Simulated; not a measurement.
# Stress against strain in NbN

```
CELL_PARAMETERS angstrom
2.96700 0.00000 0.00000
-1.48350 2.56950 0.00000
0.00000 0.00000 5.53800
ATOMIC_POSITIONS crystal
Nb 0.33333 0.66667 0.25000
Nb 0.66667 0.33333 0.75000
N 0.00000 0.00000 0.00000
N 0.00000 0.00000 0.50000
```

Atoms are numbered in the order listed.

The cell comes from COD entry 1539168, which wasn't checked; take it as a given geometry.

Computed with DFT, PBE, all-electron LAPW, scalar-relativistic.

Settings: a Γ-centred 14×14×7 k mesh, Fermi–Dirac smearing of 0.05 eV, basis error target 0.5 meV/atom, no spin polarisation.

The strain is applied along the Cartesian axes of the cell as listed (the other components stay zero). Fractional coordinates are held (clamped ions).

σ is the change of stress from the unstrained cell, whose pressure is 5.42 GPa (positive in compression); in σ tension is positive, so slopes are stress–strain coefficients at that pressure. In a metal the k mesh adds noise.

Only quantities that a quadratic follows smoothly over the whole series are listed; rougher ones are left out.

```tsv
εzz	σzz (GPa)	σxx (GPa)
-0.0300	-21.01	-6.14
-0.0100	-6.70	-1.87
0.0000	0.00	0.00
0.0100	6.41	1.72
0.0200	12.53	3.30
0.0300	18.34	4.76
```

(1) Fit the series and read off the stiffness at zero strain.

(2) One run, at εzz = -0.0200, is withheld. Predict its row.

## Answers

(1) Least-squares fits y = p0 + p1 x + p2 x² to the rows give σzz (GPa): p1 = 656, p2 = -1500; σxx (GPa): p1 = 181, p2 = -770. So C33 = 656 GPa and C13 = 181 GPa, for these axes.

(2) The fits give -13.71, -3.94; the run gave -13.71, -3.91.

Run times: 7 timed runs behind this (inputs of 4 atoms) needed 67 s to 1.7 min of wall time each (median 93 s), on one thread of Arm Neoverse V1 or Intel Xeon Platinum 8488C (Sapphire Rapids). Launch command: `dft run input.yaml --threads 1 --pin off --max-ram 4096MiB --backend cpu --events-out ev --progress --plain --runs-dir out`. The hosts were shared with other jobs. The program was a development build.
